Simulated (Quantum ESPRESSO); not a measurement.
## TaC under changes of volume

One of the cells (10.985 Å³/atom); the others are scaled copies at fixed shape and fractional positions:

```xyz
2
Lattice="0.0000 2.2230 2.2230 2.2230 0.0000 2.2230 2.2230 2.2230 0.0000" Properties=species:S:1:pos:R:3 pbc="T T T"
Ta    0.0000    0.0000    0.0000
C     2.2230    2.2230    2.2230
```

| Item | Value |
| --- | --- |
| Program | Quantum ESPRESSO 7.5 |
| Functional | PBE |
| Potentials or basis | SSSP 1.3 efficiency PBE |
| Cutoff | 748 eV |
| Density cutoff | 5987 eV |
| k mesh | 10 × 10 × 10 |
| Occupations | fermi-dirac, width 0.05 eV |
| Spin | no spin polarisation |

| volume (Å³/atom) | energy over the lowest point (meV/atom) | pressure (GPa) |
| --- | --- | --- |
| 10.326 | ? | ? |
| 10.546 | 43.63 | 22.3 |
| 10.766 | 18.69 | 14.1 |
| 10.985 | 4.50 | 6.6 |
| 11.205 | 0.00 | -0.1 |
| 11.425 | 4.26 | -6.2 |
| 11.645 | 16.41 | -11.6 |

**Question.** What does the run at 10.326 Å³/atom give?

**Answer.** Energy over the lowest point 80.48 meV/atom; pressure 31.4 GPa.

Worked out: A Birch-Murnaghan fit of order 3 (a polynomial in V^(-2/3)) to the other rows has its minimum at 11.20 Å³/atom with B0 = V·E''(V) = 325 GPa and B' = 4.2. It gives 80.55 meV/atom at 10.326 Å³/atom, against the run's 80.48, and -dE/dV = 31.5 GPa, against 31.4.

Energies are extrapolated to zero smearing.

Cost: 6 timed runs behind this (PBE single point; inputs of 2 atoms) needed 15 to 23 s of wall time each (median 17 s), on one thread of Arm Neoverse V2. Launch command: `OMP_NUM_THREADS=1 pw.x -in pw.in > pw.out`. The hosts were shared with other jobs, which can slow a run.
